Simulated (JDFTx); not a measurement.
# MgSe (Fm-3m) in JDFTx: further runs

The runs below take MgSe through single point, with LDA, PBEsol.

Program: JDFTx 1.7.0 (patched build). These are calculated values, not measurements. Logs are shortened: lines on timing, memory, paths and dates and some standing lists are left out, and cuts for length are marked. The log counts tension as positive stress, the text compression.

### 1 Starting point

Symmetry: Fm-3m, No. 225, cubic system. The conventional cell has a = 5.451 Å, b = 5.451 Å, c = 5.451 Å, α = 90.00°, β = 90.00°, γ = 90.00°. Se (site symmetry m-3m) has 6 Mg at 2.73 Å as nearest neighbours. Mg (site symmetry m-3m) is surrounded by 6 Se at 2.73 Å.

### 2 Single point, LDA

MgSe.in

```
lattice \
    0.0000000000     5.1504485527     5.1504485527 \
    5.1504485527     0.0000000000     5.1504485527 \
    5.1504485527     5.1504485527     0.0000000000
coords-type Cartesian
ion Se     5.1504485527     5.1504485527     5.1504485527 1
ion Mg     0.0000000000     0.0000000000     0.0000000000 1

ion-species pseudo/Se.upf
ion-species pseudo/Mg.upf
elec-cutoff 40 320
elec-ex-corr lda-PW
kpoint-folding 4 4 4
elec-smearing Fermi 0.0018374661
elec-n-bands 14
electronic-SCF nIterations 100 energyDiffThreshold 1e-09
electronic-minimize nIterations 30 energyDiffThreshold 1e-7
converge-empty-states yes
forces-output-coords Cartesian

dump-name run.$VAR
dump End Ecomponents EigStats BandEigs Kpoints Forces Stress ElecDensity
```

Potentials or basis: SG15-PBE-1.2 with smoothed tails.

Command:

```console
$ jdftx -c 1 -i MgSe.in -o MgSe.out
```

The log of the run:

```text
*************** JDFTx 1.7.0 (patched build) ***************

[... 5 lines left out ...]
Found 48 point-group symmetries of the bravais lattice
Found 48 space-group symmetries with basis
Applied RMS atom displacement 2.62623e-16 bohrs to make symmetries exact.

---------- Initializing the Grid ----------
R =
[            0      5.15045      5.15045  ]
[      5.15045            0      5.15045  ]
[      5.15045      5.15045            0  ]
unit cell volume = 273.253
G =
[  -0.609965   0.609965   0.609965  ]
[   0.609965  -0.609965   0.609965  ]
[   0.609965   0.609965  -0.609965  ]
Minimum fftbox size, Smin = [  60  60  60  ]
Chosen fftbox size, S = [  60  60  60  ]

---------- Initializing tighter grid for wavefunction operations ----------
R =
[            0      5.15045      5.15045  ]
[      5.15045            0      5.15045  ]
[      5.15045      5.15045            0  ]
unit cell volume = 273.253
G =
[  -0.609965   0.609965   0.609965  ]
[   0.609965  -0.609965   0.609965  ]
[   0.609965   0.609965  -0.609965  ]
Minimum fftbox size, Smin = [  44  44  44  ]
Chosen fftbox size, S = [  48  48  48  ]

---------- Exchange Correlation functional ----------
Initalized Slater LDA exchange.
Initalized Perdew-Wang LDA correlation.

---------- Setting up pseudopotentials ----------
Width of ionic core gaussian charges (only for fluid interactions / plotting) set to 0

Reading pseudopotential file 'pseudo/Se.upf':
  'Se' pseudopotential, 'PBE' functional
  WARNING: this pseudopotential is for another kind of functional than that of the calculation, 'lda-PW'.
  Generated using ONCVPSP code by D. R. Hamann
  6 valence electrons, 0 orbitals, 6 projectors, 602 radial grid points, with lMax = 2
  Core radius for overlap checks: 2.56 bohrs.

Reading pseudopotential file 'pseudo/Mg.upf':
  'Mg' pseudopotential, 'PBE' functional
  WARNING: this pseudopotential is for another kind of functional than that of the calculation, 'lda-PW'.
  Generated using ONCVPSP code by D. R. Hamann
  10 valence electrons, 0 orbitals, 4 projectors, 602 radial grid points, with lMax = 1
  Core radius for overlap checks: 2.17 bohrs.

Initialized 2 species with 2 total atoms.

Folded 1 k-points by 4x4x4 to 64 k-points.

---------- Setting up k-points, bands, fillings ----------
Reduced to 8 k-points under symmetry.
Computing the number of bands and number of electrons
Calculating initial fillings.
nElectrons:  16.000000   nBands: 14   nStates: 8

----- Setting up reduced wavefunction bases (one per k-point) -----
average nbasis = 3302.734 , ideal nbasis = 3301.788

---------- Setting up ewald sum ----------
Optimum gaussian width for ewald sums = 2.339245 bohr.
Real space sum over 1331 unit cells with max indices [  5  5  5  ]
Reciprocal space sum over 2197 terms with max indices [  6  6  6  ]

---------- Allocating electronic variables ----------
Initializing wave functions:  (No orbitals for LCAO)  bandwidth-limited random numbers

Setting the auxilliary hamiltonian equal to the subspace hamiltonian.

-------- Electronic minimization -----------
Will mix electronic density at each iteration.
	FillingsUpdate:  mu: +0.702003746  nElectrons: 16.000000
	FillingsUpdate:  mu: -0.040070807  nElectrons: 16.000000
SCF: Cycle:  0   F: -52.987345147339873   dF: -2.162e+01   |Residual|: 2.718e+00   |deigs|: 2.319e+00
	FillingsUpdate:  mu: +0.075186223  nElectrons: 16.000000
SCF: Cycle:  1   F: -60.152031332711303   dF: -7.165e+00   |Residual|: 2.464e+00   |deigs|: 4.413e-01
	FillingsUpdate:  mu: +0.148072850  nElectrons: 16.000000
SCF: Cycle:  2   F: -63.230536144179901   dF: -3.079e+00   |Residual|: 1.120e+00   |deigs|: 8.042e-01
	FillingsUpdate:  mu: +0.229516881  nElectrons: 16.000000
SCF: Cycle:  3   F: -63.633236191787532   dF: -4.027e-01   |Residual|: 2.847e-01   |deigs|: 3.476e-01
	FillingsUpdate:  mu: +0.271980712  nElectrons: 16.000000
SCF: Cycle:  4   F: -63.659941458620203   dF: -2.671e-02   |Residual|: 3.354e-01   |deigs|: 2.424e-01
	FillingsUpdate:  mu: +0.264215609  nElectrons: 16.000000
SCF: Cycle:  5   F: -63.660533295813856   dF: -5.918e-04   |Residual|: 1.447e-01   |deigs|: 1.964e-02
	FillingsUpdate:  mu: +0.269365950  nElectrons: 16.000000
SCF: Cycle:  6   F: -63.676318189343732   dF: -1.578e-02   |Residual|: 9.978e-02   |deigs|: 7.622e-02
	FillingsUpdate:  mu: +0.267166041  nElectrons: 16.000000
SCF: Cycle:  7   F: -63.676674709551065   dF: -3.565e-04   |Residual|: 4.522e-02   |deigs|: 1.071e-02
	FillingsUpdate:  mu: +0.269791026  nElectrons: 16.000000
SCF: Cycle:  8   F: -63.677121676160610   dF: -4.470e-04   |Residual|: 2.573e-02   |deigs|: 6.206e-03
	FillingsUpdate:  mu: +0.269342567  nElectrons: 16.000000
SCF: Cycle:  9   F: -63.677204606789033   dF: -8.293e-05   |Residual|: 4.443e-03   |deigs|: 2.690e-03
	FillingsUpdate:  mu: +0.269387237  nElectrons: 16.000000
SCF: Cycle: 10   F: -63.677206156229538   dF: -1.549e-06   |Residual|: 2.648e-03   |deigs|: 1.069e-03
	FillingsUpdate:  mu: +0.269283035  nElectrons: 16.000000
SCF: Cycle: 11   F: -63.677207542537253   dF: -1.386e-06   |Residual|: 2.655e-04   |deigs|: 2.635e-04
	FillingsUpdate:  mu: +0.269293255  nElectrons: 16.000000
SCF: Cycle: 12   F: -63.677207579486286   dF: -3.695e-08   |Residual|: 1.279e-04   |deigs|: 7.169e-05
	FillingsUpdate:  mu: +0.269300047  nElectrons: 16.000000
SCF: Cycle: 13   F: -63.677207584204055   dF: -4.718e-09   |Residual|: 3.264e-05   |deigs|: 5.808e-05
	FillingsUpdate:  mu: +0.269299817  nElectrons: 16.000000
SCF: Cycle: 14   F: -63.677207584618550   dF: -4.145e-10   |Residual|: 3.114e-05   |deigs|: 4.813e-05
	FillingsUpdate:  mu: +0.269299728  nElectrons: 16.000000
SCF: Cycle: 15   F: -63.677207584682435   dF: -6.388e-11   |Residual|: 2.148e-05   |deigs|: 5.185e-05
SCF: Converged (|Delta E|<1.000000e-09 for 2 iters).

Setting wave functions to eigenvectors of Hamiltonian
Converging empty states (this may take a while): |deigs|: 1.405e-03

# Stress tensor in Cartesian coordinates [Eh/a0^3]:
[  2.54711e-05            0            0  ]
[            0  2.54711e-05            0  ]
[            0            0  2.54711e-05  ]

# Ionic positions in cartesian coordinates:
ion Se   5.150448552699999   5.150448552699999   5.150448552699999 1
ion Mg  -0.000000000000000  -0.000000000000000  -0.000000000000000 1

# Forces in Cartesian coordinates:
force Se   0.000000000000000   0.000000000000000   0.000000000000000 1
force Mg   0.000000000000000   0.000000000000000  -0.000000000000000 1

# Energy components:
   Eewald =      -36.6137619152486451
       EH =       17.6276781278031365
     Eloc =      -56.8517061394714105
      Enl =       -6.7535997801959473
      Exc =       -8.8595245865842553
       KE =       27.7737067121411378
-------------------------------------
     Etot =      -63.6772075815559759
       TS =        0.0000000031264614
-------------------------------------
        F =      -63.6772075846824350

IonicMinimize: Iter:   0  F: -63.677207584682435  |grad|_K:        nan
IonicMinimize: None of the convergence criteria satisfied after 0 iterations.

Dumping 'run.eigStats' ...
	eMin: -2.515011 at state 3 ( [ +0.000000 +0.250000 +0.250000 ] spin 0 )
	HOMO: +0.242932 at state 0 ( [ +0.000000 +0.000000 +0.000000 ] spin 0 )
	mu  : +0.269300
	LUMO: +0.295654 at state 6 ( [ +0.000000 +0.500000 +0.500000 ] spin 0 )
	eMax: +0.744459 at state 2 ( [ +0.000000 +0.000000 +0.500000 ] spin 0 )
	HOMO-LUMO gap: +0.052722
	Optical gap  : +0.084247 at state 0 ( [ +0.000000 +0.000000 +0.000000 ] spin 0 )
Done!
[note: mu as printed may lie anywhere between the filled and the empty levels]
```

Run time: 29 s. Hardware: 1 thread of Arm Neoverse V2, shared host; peak memory 0.1 GiB.

What came out:

```yaml
Free_energy: -1732.7451 eV
Pressure: -0.7 GPa
Band_gap_on_the_k_mesh: 1.43 eV, indirect (least direct gap 2.29 eV)
```

Levels at points of the mesh, in eV from the valence-band top:
```csv
k point,band 5,band 6,band 7,band 8,band 9,band 10,band 11,band 12
"(0.00, 0.00, 0.00)",-12.98,0.00,0.00,0.00,2.29,7.22,7.22,7.22
"(0.00, 0.00, 0.50)",-11.81,-5.11,-0.60,-0.60,3.59,5.86,5.86,8.26
"(0.00, 0.50, 0.50)",-11.49,-4.37,-1.84,-1.84,1.43,3.73,11.60,11.94
```

Caveat: the k mesh is coarse (spacing up to 0.50 Å⁻¹), so the values aren't converged; the potentials were made for another functional, which shifts forces and pressure. Expect the measured gap to be larger: semilocal functionals such as LDA lack the derivative discontinuity.

### 3 Single point, PBEsol

Edit MgSe.in of step 2 so:

```diff
@@ -11,3 +11,3 @@
 elec-cutoff 40 320
-elec-ex-corr lda-PW
+elec-ex-corr gga-PBEsol
 kpoint-folding 4 4 4
```

Potentials or basis: SG15-PBE-1.2 with smoothed tails.

Command:

```console
$ jdftx -c 1 -i MgSe.in -o MgSe.out
```

Wall time 31 s (1 thread of Arm Neoverse V2, shared host); peak memory 0.11 GiB.

It converged, with:

```
Free energy            : -1734.6581 eV
Pressure               : 1.1 GPa
Band gap on the k mesh : 1.67 eV, indirect (least direct gap 2.44 eV)
```

Levels at points of the mesh, in eV from the valence-band top:
| k point | band 6 | band 7 | band 8 | band 9 | band 10 | band 11 |
| --- | --- | --- | --- | --- | --- | --- |
| (0.00, 0.00, 0.00) | 0.00 | 0.00 | 0.00 | 2.44 | 7.25 | 7.25 |
| (0.00, 0.00, 0.50) | -5.05 | -0.60 | -0.60 | 3.62 | 5.96 | 5.96 |
| (0.00, 0.50, 0.50) | -4.36 | -1.83 | -1.83 | 1.67 | 3.74 | 11.63 |

Caveat: the k mesh is coarse (spacing up to 0.50 Å⁻¹), so the values aren't converged; the potentials were made for another functional, which shifts forces and pressure. A k mesh can miss the band edges.

### 4 For comparison

An earlier run on the cell as given: functional PBEsol; potentials or basis PseudoDojo-SR-PBEsol-0.4.1-standard with smoothed tails; cutoff 1170 eV; density cutoff 9361 eV; k mesh 8 × 8 × 8; occupations fermi-dirac, width 0.05 eV; no spin polarisation.

- Pressure: 0.0 GPa
- Band gap on the k mesh: 1.77 eV, indirect (least direct gap 2.50 eV)
- Loewdin charges: Se -1.24; Mg +1.41 e

### 5 Summary

| level | potentials or basis | k mesh | cutoff (eV) | mesh quality | gap on the mesh (eV) | pressure (GPa) |
| --- | --- | --- | --- | --- | --- | --- |
| LDA | SG15-PBE-1.2 with smoothed tails | 4 × 4 × 4 | 1088 | coarse | 1.43 | -0.7 |
| PBEsol | SG15-PBE-1.2 with smoothed tails | 4 × 4 × 4 | 1088 | coarse | 1.67 | 1.1 |
| PBEsol | PseudoDojo-SR-PBEsol-0.4.1-standard with smoothed tails | 8 × 8 × 8 | 1170 | not flagged | 1.77 | 0.0 |

Alike in all rows: task single point; no spin polarisation; cell as given; smearing fermi-dirac 0.05 eV.

Caveats: some runs use coarse meshes; the potentials were made for another functional, which shifts forces and pressure (some runs).

Absolute energies hang on the potentials; compare differences alone.
